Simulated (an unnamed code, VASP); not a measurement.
# Al32O49 (start site: O_i (8-fold void)): VASP beside the unnamed code

One calculation is typed for both programs; each brings its own data sets. How far apart do they land? The cell is taken from a series of runs on this material, whose earlier steps may have relaxed, scaled, displaced or heated it; both programs get it as it stands.

Calculated with the unnamed code; plane waves, with VASP 6.6.1 beside it; r2SCAN.

## Step 1: Starting point

The cell holds 81 atoms: 32 Al and 49 O. Cell: a = 10.280 Å, b = 10.280 Å, c = 10.280 Å, α = 55.3°, β = 55.3°, γ = 55.3°. It derives from Al2O3 (Al2O3 (R-3c)). Nearest the centre at fractional (0.495, 0.496, 0.009): O81 at 0.04 Å, Al6 at 1.79 Å, Al27 at 1.79 Å, O48 at 2.14 Å, O67 at 2.15 Å, O38 at 2.20 Å, O59 at 2.21 Å, O52 at 2.28 Å. The cell carries charge −1.

As a file:

```
Al O
1.0
     4.77387    2.75619    8.67654
    -4.77387    2.75619    8.67654
     0.00000   -5.51239    8.67654
Al O
32 49
Direct
  0.32448 0.32365 0.32553
  0.42887 0.42251 0.43016
  0.07437 0.07315 0.07479
  0.17583 0.17666 0.17689
  0.32681 0.32532 0.82687
  0.42626 0.43569 0.93168
  0.07407 0.07467 0.57463
  0.17697 0.17541 0.67591
  0.32375 0.82286 0.32314
  0.42573 0.92605 0.42531
  0.06816 0.57199 0.07675
  0.17028 0.67437 0.17863
  0.32099 0.82743 0.82300
  0.42554 0.92641 0.92751
  0.07580 0.57279 0.57383
  0.17684 0.67628 0.67645
  0.82263 0.32259 0.32519
  0.92427 0.42591 0.42742
  0.57422 0.07252 0.07404
  0.67910 0.17123 0.17876
  0.82923 0.32450 0.82256
  0.93083 0.42693 0.92470
  0.57405 0.07293 0.57630
  0.67601 0.17602 0.67866
  0.82273 0.82354 0.32563
  0.92569 0.92407 0.42707
  0.57312 0.56266 0.07077
  0.67274 0.67352 0.17488
  0.82364 0.82217 0.82480
  0.92536 0.92573 0.92674
  0.57116 0.57594 0.57193
  0.67559 0.67580 0.67523
  0.22110 0.02913 0.37524
  0.47253 0.12533 0.27719
  0.02078 0.37359 0.22495
  0.37519 0.22270 0.03001
  0.12327 0.27804 0.47425
  0.24832 0.46569 0.14474
  0.22034 0.03098 0.87427
  0.47227 0.12415 0.78132
  0.03548 0.37182 0.71980
  0.37367 0.21835 0.53461
  0.12676 0.27810 0.97299
  0.28031 0.47129 0.62602
  0.22428 0.52623 0.37436
  0.47117 0.62351 0.27732
  0.02639 0.87502 0.22269
  0.35858 0.73885 0.03329
  0.12507 0.77746 0.47111
  0.27681 0.97424 0.12578
  0.22152 0.52878 0.87628
  0.46186 0.64477 0.75376
  0.02859 0.87542 0.72207
  0.37373 0.72384 0.52232
  0.12327 0.77708 0.97302
  0.27709 0.97459 0.62310
  0.72290 0.02365 0.37878
  0.97098 0.12334 0.27958
  0.54048 0.35199 0.24990
  0.87654 0.22181 0.02828
  0.62609 0.27481 0.48018
  0.77815 0.47034 0.12505
  0.72291 0.02457 0.87594
  0.97346 0.12372 0.77885
  0.52833 0.37536 0.72456
  0.87483 0.22121 0.53059
  0.64130 0.26013 0.96774
  0.77608 0.47250 0.62654
  0.71918 0.52759 0.37565
  0.96352 0.62745 0.28189
  0.52742 0.87470 0.22056
  0.87267 0.72093 0.02855
  0.62586 0.78056 0.46737
  0.77938 0.96797 0.12729
  0.74864 0.53290 0.85784
  0.97828 0.62518 0.77672
  0.52735 0.87386 0.72416
  0.87684 0.72052 0.52737
  0.62434 0.77617 0.97180
  0.77869 0.96959 0.62645
  0.49765 0.49740 0.00508
```

## Step 2: unnamed code: single point, r2SCAN

The unnamed code runs on its default PAW (the set named soft_2) files.

With cell and atoms fixed, the geometry can't cause a difference; cores, projectors, grids and the points listed under the comparison can.

File input.yaml:

```yaml
crystal:
  checkpoint: "../qm1_M1.relax.run"
  host: checkpoint
total_charge: -1
basis:
  ecutwfc: 500
  xc_grid: 2
hamiltonian:
  xc: r2scan
kpoints:
  mp_grid: { grid: [1, 1, 1], shift: [0.25, 0.25, 0.25] }
magnetization:
  spin_polarized: true
  initial_magnetization: 1
  spin_locking: { lock_magnetization: hard }
scf:
  occupations: { method: fermi_dirac, width: 0.01 }
  max_iter: 80
output:
  forces: true
  eigenvalues: true
  charged_corrections:
    epsilon: [3.3, 3.3, 3.26]
    static_epsilon: [9.72, 9.72, 11.81]
    defect_position: [0.494839, 0.495925, 0.009237]
checkpoint:
  write: "../qm1_M1.r2scan.run"
  compress: false
  write_wavefunctions: false
  write_every: 100000
```

The run is started by

```sh
$ dft run input.yaml --threads 8 --pin off --max-ram 22609MiB --backend cpu --events-out ev --progress --plain --runs-dir out
```

Numbers of over 12 decimals in the logs are rounded to 6 here.

The log of the run:

```text
Warning: This run holds its total moment fixed (magnetization.spin_locking.lock_magnetization: hard) and mixes its density by anderson or broyden (scf.mixing.algorithm, typed or taken by auto). Slabs with a fixed moment have converged under broyden above another state at the same moment, at the default mixing steps and at smaller ones, and under scf.lower_state_search: standard, light or off a state that such a mixer [...]
crystal.checkpoint: the structure is that of <dir>, a `relax` run, at its step 10: its result, under pbesol at a charge of -1 e; 81 atoms read, 1 with a starting moment; this deck's functional is r2scan; this run starts in the magnetic order that was found there; no density is read with it (checkpoint.read); crystal.structure_sha256 for this input is
Engine: dft, aarch64-unknown-linux-gnu
Pseudopotentials: kind: paw
Pseudopotential: Al, paw, valence charge 3, recommended cutoff 500 eV (meta_gga), Al.paw
Pseudopotential: O, paw, valence charge 6, recommended cutoff 500 eV (meta_gga), O.paw
Functional definition: r2SCAN
  parameter k0 = 0.174
  parameter k1 = 0.065
  parameter a1 = 4.9479
  exchange = r2scan_x(k0 = k0, k1 = k1, a1 = a1)
  correlation = r2scan_c
Crystal: 81 atoms, lattice volume = 684.980 Å³
Basis set: ecut = 500 eV, 17407 PW (Γ), exchange–correlation on 150×150×150 points (8 copies of the dense FFT grid, shifted against one another)
Bands: 277, of which v1, the nominal top of the filled ones, is band 196 counted from 1 (195 counted from 0)
Symmetry: 1 space group operations
Space group: P1 (ITA 1), of the structure as read, at distance tolerance 8.8e-5 Å
Magnetic group: BNS 1.1 (UNI 1), of the structure as read, at distance tolerance 8.8e-5 Å
k-points: 1
Non-local potential: Al, projectors of the file, l = 0: 2, l = 1: 2, l = 2: 1
Non-local potential: O, projectors of the file, l = 0: 2, l = 1: 2, l = 2: 1
PAW form: soft (Blöchl's): semilocal exchange-correlation on the pseudo side does not see the compensation charge
PAW frozen core: Al, regenerated for the run's functional (the file was generated under x = pbe(κ = 0.804, μ = 0.219515), c = pbe(β = 0.066725))
PAW frozen core: O, regenerated for the run's functional (the file was generated under x = pbe(κ = 0.804, μ = 0.219515), c = pbe(β = 0.066725))
PAW one-centre angular grid: Al, 302 points (default); XC on 160 Gauss nodes
PAW one-centre angular grid: O, 302 points (default); XC on 160 Gauss nodes
Initial density: superposition of atomic densities (chi_scale 0.1, normalization cell, long waves kept (reshape's long-wave potential 0.08 eV rms))
Starting moments: Σ|m| = 1 μB on 1 of 81 sites
Initial wavefunctions: pseudopotential atomic-orbital guess
Functional: x = r2scan, c = r2scan; τ floored in thin density (d = 2e-4 eV/Å³)
SCF iter   1: F=—  HF=-45289.174027 eV  |F-HF|=—  |Δ(HF+E_count)|=         —  Δρ=6.33e-2 (↑6.25e-2 ↓6.33e-2)  dr2=1.03e2  dr2_τ=3.65e0  dr2_m=3.72e-1  M=1.000 μB ∫|m|=1.064 μB  β_m=1.20  ethr=3.10e-3  ⟨swp⟩=6.0  Hψ=2378  notcnv=0  defer=113
preconditioner: auto → Resta (q_TF=auto, 2.485 Å⁻¹)  ε∞=3.1  [insulator: Δε(μ)=0.467 eV  Ē_g=19.545 eV  σ=0.010 eV  W_gap=1.00  n_scr=174 (ndim 8)  ℏωp=28.1 eV  f_vac=0.000  D(μ)=0.00/eV (n_scr^D=0)  ε∞_Penn≈3.1]
spin=Collinear: Resta preconditioning applied to the charge; magnetization (m = ρ↑ − ρ↓) channel mixes plain (no charge-response kernel on spin).
SCF iter   2: F=—  HF=-45275.762738 eV  |F-HF|=—  |Δ(HF+E_count)|=    1.34e1  Δρ=3.32e-2 (↑3.32e-2 ↓3.31e-2)  dr2=2.98e1  dr2_τ=3.23e-1  dr2_m=2.10e-3  M=1.000 μB ∫|m|=1.137 μB  β_m=1.20  ethr=3.10e-3  ⟨swp⟩=3.0  Hψ=1045  notcnv=0  defer=148  κ⁻¹=1.0e0(r=1)
SCF iter   3: F=—  HF=-45275.299718 eV  |F-HF|=—  |Δ(HF+E_count)|=   4.63e-1  Δρ=1.75e-2 (↑1.75e-2 ↓1.75e-2)  dr2=4.49e0  dr2_τ=8.93e-2  dr2_m=3.56e-3  M=1.000 μB ∫|m|=1.150 μB  β_m=1.20  ethr=3.10e-3  ⟨swp⟩=5.0  Hψ=828  notcnv=0  defer=148  κ⁻¹=6.6e-2(r=2)
SCF iter   4: F=—  HF=-45275.409076 eV  |F-HF|=—  |Δ(HF+E_count)|=   1.09e-1  Δρ=1.14e-2 (↑1.14e-2 ↓1.14e-2)  dr2=1.39e0  dr2_τ=4.63e-2  dr2_m=6.78e-4  M=1.000 μB ∫|m|=1.145 μB  β_m=1.20  ethr=1.15e-3  ⟨swp⟩=2.0  Hψ=647  notcnv=0  defer=154  κ⁻¹=8.3e-3(r=3)
SCF iter   5: F=—  HF=-45275.386491 eV  |F-HF|=—  |Δ(HF+E_count)|=   2.26e-2  Δρ=1.41e-3 (↑1.41e-3 ↓1.32e-3)  dr2=3.08e-2  dr2_τ=1.17e-3  dr2_m=6.09e-4  M=1.000 μB ∫|m|=1.141 μB  β_m=1.20  ethr=3.56e-4  ⟨swp⟩=3.5  Hψ=747  notcnv=0  defer=154  κ⁻¹=3.3e-4(r=4)
[...]
atom  28  O      0.09483069    -0.00215810    -0.05528485
  atom  29  O     -0.02004958     0.03599750    -0.01089534
  atom  30  O      0.01910372    -0.00738195     0.01751805
  atom  31  Al    -0.05964706     0.03486527     0.02302226
  atom  32  Al     0.00014578    -0.06558754    -0.04721872
  atom  33  Al     0.00078470    -0.00050535     0.02501738
  atom  34  Al    -0.00710925    -0.01276883    -0.02364185
  atom  35  O     -0.04643903     0.00080546    -0.01402324
  atom  36  O      0.03554593    -0.10194448     0.07308092
  atom  37  O      0.02995272     0.03946373     0.00695305
  atom  38  O      0.01133518    -0.03215209    -0.00181690
  atom  39  O     -0.01615169     0.02690222     0.00410740
  atom  40  O      0.03300955    -0.00088662     0.00282758
  atom  41  Al     0.01227928     0.01250908     0.03033280
  atom  42  Al    -0.00200862    -0.00639823    -0.02137354
  atom  43  Al     0.00439190     0.06358062     0.04853102
  atom  44  Al     0.06837167    -0.03535906    -0.01396484
  atom  45  O     -0.03239429     0.00307969    -0.00039574
  atom  46  O     -0.02864877    -0.03984886    -0.00693633
  atom  47  O     -0.05865319     0.09497335    -0.09072135
  atom  48  O      0.01972894    -0.02995628    -0.00127973
  atom  49  O     -0.01474103     0.03140139    -0.00436052
  atom  50  O      0.04561527    -0.00312641     0.01127286
  atom  51  Al     0.07271988    -0.01184753    -0.02272555
[...]
atom  74  Al     0.02491440     0.09280264     0.01017280
  atom  75  O     -0.03406117    -0.08085110    -0.07352271
  atom  76  O     -0.01616687    -0.02707406    -0.00202812
  atom  77  O      0.03275767     0.03142320    -0.00786663
  atom  78  O      0.01487452    -0.02339361    -0.00071551
  atom  79  O     -0.01930576     0.04518565     0.02059376
  atom  80  O      0.04683346    -0.00549696    -0.01011787
  atom  81  O      0.00187549     0.04156803    -0.00923254
  max |Σ_I F_I| component: 2.57e-4 eV/Å
--- Charged-cell corrections in eV (Makov–Payne, q = -1.000 e, ε = [3.300, 3.300, 3.260] of the electrons, [9.720, 9.720, 11.810] with the ions) ---
  F (periodic)     = -45275.387000  (uncorrected; the corrections below are reported, never added to it)
  E_corr1          = +0.716321  (monopole, q²α_M/2ε̄L, of the cell on which ε is isotropic)
  F Makov-Payne    = n/a  (the rows are of the electrons' constant alone; dft place-levels tells what screens the charge)
  no potential alignment in this run, which stands beside a crystal: run the host's input off dft write-host-input, and read the two finished runs by dft place-levels (neither reads a slab, a wire or a sheet, whose cell leaves a vacuum)
--- Band table (eV) ---
  k-point 0 ↑: bands = [... 192 lower, 7.3438, 8.1340, 8.4868, 9.1483, 14.7527, 16.2681, 17.3549, 17.4713, ... 77 higher]
  k-point 0 ↓: bands = [... 192 lower, 7.3572, 8.4145, 9.5074, 11.0646, 14.7624, 16.2778, 17.3592, 17.4761, ... 77 higher]
```

Elapsed: 34 s, on 8 threads of Arm Neoverse V2, shared host; peak memory 3 GiB.

Reading the cycles: dr2 is the Hartree energy of the density residual (eV), the measure of convergence; HF is the Harris–Foulkes estimate of the energy, which meets the free energy F at convergence.

[end of part 1 of 2]

[Lines on the potential files, build, host, timing and source positions are cut from VASP's logs without a mark.]

[Logs are printed without paths, hosts, clocks, repeated set-up lines and the standing remarks that a program may print on its own settings, such as how far it seeks lower states.]

[Hosts, paths, dates, database ids (printed as entryN), source tags and the programs' standing remarks are cut or masked in the printed files.]

[VASP runs that did not converge can be left out without a line of their own.]
